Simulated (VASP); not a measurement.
# WS2 (Tungstenite) (P6_3/mmc) in VASP: settings compared, part 3 of 3

VASP 6.6.1.

**4. Relaxation of cell and atoms, PBE**

This run uses another cell than the first one, of 19.16 Å³/atom, 1.006 times its volume.

File INCAR:

```
SYSTEM = WS2
ALGO = Normal
EDIFF = 1E-7
EDIFFG = -0.005
ENCUT = 300
GGA = PE
IBRION = 2
ISIF = 3
ISMEAR = 0
KPAR = 2
LASPH = .TRUE.
LCHARG = .FALSE.
LREAL = .FALSE.
LWAVE = .FALSE.
NELM = 80
NSW = 90
PREC = Accurate
SIGMA = 0.03
```

File KPOINTS:

```
k-points
0
G
  6 6 2
  0 0 0
```

File POSCAR:

```
WS2                                     
1.0
    3.1777072336     -0.0000000000      0.0000000000
   -1.5888536168      2.7519751901     -0.0000000000
   -0.0000000000      0.0000000000     13.1472759755
  W               S             
     2     4
Direct
     0.3333333332999970    0.6666666667000030    0.2500000000000000
     0.6666666667000030    0.3333333332999970    0.7500000000000000
     0.3333333332999970    0.6666666667000030    0.6305755529032210
     0.6666666667000030    0.3333333332999970    0.1305755529032207
     0.3333333332999970    0.6666666667000030    0.8694244470967790
     0.6666666667000030    0.3333333332999970    0.3694244470967793
```

Potentials or basis: VASP PAW PBE potentials, release 64 (W, S).

Command:

```sh
> cat potpaw_PBE.64/W/POTCAR potpaw_PBE.64/S/POTCAR > POTCAR
> mpirun -np 2 vasp_std > vasp.out
```

OUTCAR:

```text
SYSTEM = WS2
   EDIFF = 1E-7
   EDIFFG = -0.005
   ENCUT = 300
   GGA = PE
   IBRION = 2
   ISIF = 3
   ISMEAR = 0
   LASPH = .TRUE.
   LREAL = .FALSE.
   NELM = 80
   NSW = 90
   PREC = Accurate

 ion  position               nearest neighbor table
   1  0.333  0.667  0.250-   4 2.41   6 2.41   4 2.41   6 2.41   4 2.41   6 2.41
   2  0.667  0.333  0.750-   3 2.41   5 2.41   3 2.41   5 2.41   3 2.41   5 2.41
   3  0.333  0.667  0.631-   2 2.41   2 2.41   2 2.41
   4  0.667  0.333  0.131-   1 2.41   1 2.41   1 2.41
   5  0.333  0.667  0.869-   2 2.41   2 2.41   2 2.41
   6  0.667  0.333  0.369-   1 2.41   1 2.41   1 2.41

  LATTYP: Found a hexagonal cell.
 ALAT       =     3.1777072336
 C/A-ratio  =     4.1373465235

  Lattice vectors:

 A1 = (   3.1777072336,   0.0000000000,   0.0000000000)
 A2 = (  -1.5888536168,   2.7519751901,   0.0000000000)
 A3 = (   0.0000000000,   0.0000000000,  13.1472759755)

Analysis of symmetry for initial positions (statically):
=====================================================================
 Subroutine PRICEL returns:
 Original cell was already a primitive cell.

 Routine SETGRP: Setting up the symmetry group for a
 hexagonal supercell.

 Subroutine GETGRP returns: Found 24 space group operations
 (whereof 12 operations were pure point group operations)
 out of a pool of 24 trial point group operations.

The static configuration has the point symmetry D_3d.
 The point group associated with its full space group is D_6h.

Analysis of symmetry for dynamics (positions and initial velocities):
=====================================================================
 Subroutine PRICEL returns:
 Original cell was already a primitive cell.

 Routine SETGRP: Setting up the symmetry group for a
 hexagonal supercell.

 Subroutine GETGRP returns: Found 24 space group operations
 (whereof 12 operations were pure point group operations)
 out of a pool of 24 trial point group operations.

The dynamic configuration has the point symmetry D_3d.
[... 120 lines left out ...]
  Thomas-Fermi vector in A             =   2.248240
   LORBIT       =      0    0 simple, 1 ext, 2 COOP (PROOUT), +10 PAW based schemes
   GGA     = PE    functional components
   LHFCALC =     F    Hartree Fock is set to
   AEXX    =    0.0000 exact exchange contribution
   IVDW    =     0    specifies the selected vdW correction
   LEPSILON=     F    determine dielectric tensor
   LRPA    =     F    only Hartree local field effects (RPA)
 conjugate gradient relaxation of ions
 non-spin polarized calculation
 Gauss-broadening in eV      SIGMA  =   0.03
  energy-cutoff  :      300.00
  volume of cell :      114.97
 maximum number of plane-waves:      1394
 NGX is ok and might be reduce to    18
   NGX =  9   NGY =  9   NGZ = 37

--------------------------------------- Ionic step        1  -------------------------------------------

 number of electron      36.0000027 magnetization

 Free energy of the ion-electron system (eV)
  ---------------------------------------------------
  ext. energy  EPLUGINS =         0.00000000
  ---------------------------------------------------
  free energy    TOTEN  =       -47.39102011 eV

  energy without entropy =      -47.39102011  energy(sigma->0) =      -47.39102011

------------------------ aborting loop because EDIFF is reached ----------------------------------------

  FORCE on cell =-STRESS in cart. coord.  units (eV):
  Direction    XX          YY          ZZ          XY          YZ          ZX
  --------------------------------------------------------------------------------------
  -------------------------------------------------------------------------------------
  Total        0.0395637      0.0395637      0.1814419     -0.0000000      0.0000000      0.0000000
  in kB        0.5513321      0.5513321      2.5284478     -0.0000000      0.0000000      0.0000000
  external PRESSURE =       1.2103707 kB  Pullay stress =       0.0000000 kB
[... 101 lines left out ...]
  FREE ENERGIE OF THE ION-ELECTRON SYSTEM (eV)
  ---------------------------------------------------
  free  energy   TOTEN  =       -47.3910814654 eV

  energy  without entropy=      -47.3910814654  energy(sigma->0) =      -47.39108147

[... ionic steps 4 to 12 ...]

--------------------------------------- Ionic step       13  -------------------------------------------

 number of electron      36.0000026 magnetization

------------------------ aborting loop because EDIFF is reached ----------------------------------------
[... 75 lines left out ...]
--------------------------------------- Ionic step       15  -------------------------------------------

 number of electron      36.0000026 magnetization

 Free energy of the ion-electron system (eV)
  ---------------------------------------------------
  ext. energy  EPLUGINS =         0.00000000
  ---------------------------------------------------
  free energy    TOTEN  =       -47.39207086 eV

  energy without entropy =      -47.39207086  energy(sigma->0) =      -47.39207086

 E-fermi :   5.2905     XC(G=0): -10.1975

 val. band max:        5.1567473836   @ k =   0.0000   0.0000   0.0000
 cond. band min:       6.5122147700   @ k =   0.1667   0.1667   0.0000
 fundamental gap:      1.3554673864
 Fermi energy:         5.2904888563

 k-point     1 :       0.0000    0.0000    0.0000
  band No.  band energies     occupation
      1     -10.0194      2.00000
      2      -9.9351      2.00000
      3      -8.4980      2.00000
      4      -8.3325      2.00000
      5      -1.8510      2.00000
      6      -1.3319      2.00000
[... 372 lines left out ...]
  FREE ENERGIE OF THE ION-ELECTRON SYSTEM (eV)
  ---------------------------------------------------
  free  energy   TOTEN  =       -47.3920708649 eV

  energy  without entropy=      -47.3920708649  energy(sigma->0) =      -47.39207086

 reached required accuracy - stopping structural energy minimisation
```

CONTCAR:

```text
WS2
   1.00000000000000
     3.1775247821864752    0.0000000000000000   -0.0000000000000000
    -1.5887623910932376    2.7518171825409294   -0.0000000000000000
    -0.0000000000000000   -0.0000000000000000   13.3081204970951283
  W               S
     2     4
Direct
     0.3333333332999970    0.6666666667000030    0.2500000000000000
     0.6666666667000030    0.3333333332999970    0.7500000000000000
     0.3333333332999970    0.6666666667000030    0.6319821459466197
     0.6666666667000030    0.3333333332999970    0.1319821459466195
     0.3333333332999970    0.6666666667000030    0.8680178540533803
     0.6666666667000030    0.3333333332999970    0.3680178540533806

  0.00000000E+00  0.00000000E+00  0.00000000E+00
  0.00000000E+00  0.00000000E+00  0.00000000E+00
  0.00000000E+00  0.00000000E+00  0.00000000E+00
  0.00000000E+00  0.00000000E+00  0.00000000E+00
  0.00000000E+00  0.00000000E+00  0.00000000E+00
  0.00000000E+00  0.00000000E+00  0.00000000E+00
```

It took 2.8 min on 2 MPI ranks of Intel Xeon Platinum 8259CL at 2.50GHz (Skylake/Cascade Lake), shared host; peak memory 0.16 GiB.

Results:

| Item | Value |
| --- | --- |
| Free energy | -47.3921 eV |
| Relaxed volume | 19.39 Å³/atom |
| Relaxed cell | a = 3.178 Å, b = 3.178 Å, c = 13.308 Å, α = 90.00°, β = 90.00°, γ = 120.00° |
| Space group after relaxing (to 0.05 Å) | P6_3/mmc (No. 194) |
| Energy gained by relaxing | 0.2 meV/atom |
| Ionic steps | 15 |
| Pressure after relaxing | 0.0 GPa |
| Band gap on the k mesh | 1.36 eV, indirect (least direct gap 1.79 eV) |

Step by step:
```tsv
step	energy change (eV)	largest force (eV/Å)	pressure (GPa)	volume (Å³)
1	0.0000	0.0005	0.12	114.97
2	0.0000	0.0523	-0.22	115.21
3	-0.0001	0.0224	-0.02	115.08
4	-0.0002	0.0218	0.01	115.12
5	-0.0004	0.0198	0.10	115.25
6	-0.0003	0.0158	0.28	115.50
7	-0.0004	0.0182	0.16	115.33
8	-0.0005	0.0190	0.15	115.37
9	-0.0006	0.0213	0.11	115.49
10	-0.0008	0.0259	0.04	115.73
11	-0.0009	0.0352	-0.11	116.20
12	-0.0010	0.0061	0.01	116.30
13	-0.0010	0.0006	0.03	116.32
14	-0.0010	0.0013	0.04	116.32
15	-0.0011	0.0005	0.01	116.37
```

Final structure:
```cif
data_structure
_symmetry_space_group_name_H-M 'P 1'
_symmetry_Int_Tables_number 1
_cell_length_a 3.1775
_cell_length_b 3.1775
_cell_length_c 13.3081
_cell_angle_alpha 90.000
_cell_angle_beta 90.000
_cell_angle_gamma 120.000
_cell_volume 116.37
loop_
_atom_site_label
_atom_site_type_symbol
_atom_site_fract_x
_atom_site_fract_y
_atom_site_fract_z
_atom_site_occupancy
W1 W 0.33333 0.66667 0.25000 1
W2 W 0.66667 0.33333 0.75000 1
S1 S 0.33333 0.66667 0.63198 1
S2 S 0.66667 0.33333 0.13198 1
S3 S 0.33333 0.66667 0.86802 1
S4 S 0.66667 0.33333 0.36802 1
```

Levels at points of the mesh, in eV from the valence-band top:
```csv
k point,band 14,band 15,band 16,band 17,band 18,band 19,band 20,band 21,band 22
"(0.00, 0.00, 0.00)",-1.97,-1.97,-1.76,-0.81,0.00,2.52,2.52,2.52,2.52
"(0.50, 0.00, 0.00)",-2.51,-1.66,-1.59,-1.36,-1.29,2.45,2.46,2.82,2.97
"(0.00, 0.00, 0.50)",-1.98,-1.98,-1.98,-0.28,-0.28,2.52,2.52,2.52,2.52
"(0.50, 0.00, 0.50)",-2.55,-1.63,-1.63,-1.32,-1.32,2.45,2.45,2.90,2.90
```

Caveat: the cutoff is under 1.25 times the usual one of these potentials, so pressure, stress and relaxed cells hold a basis-set (Pulay) error; spin-orbit coupling is left out, which moves the levels of the heavy elements; this functional lacks dispersion, which binds the layers, so the pressure and a relaxed spacing across them are unreliable. A k mesh can miss the band edges.
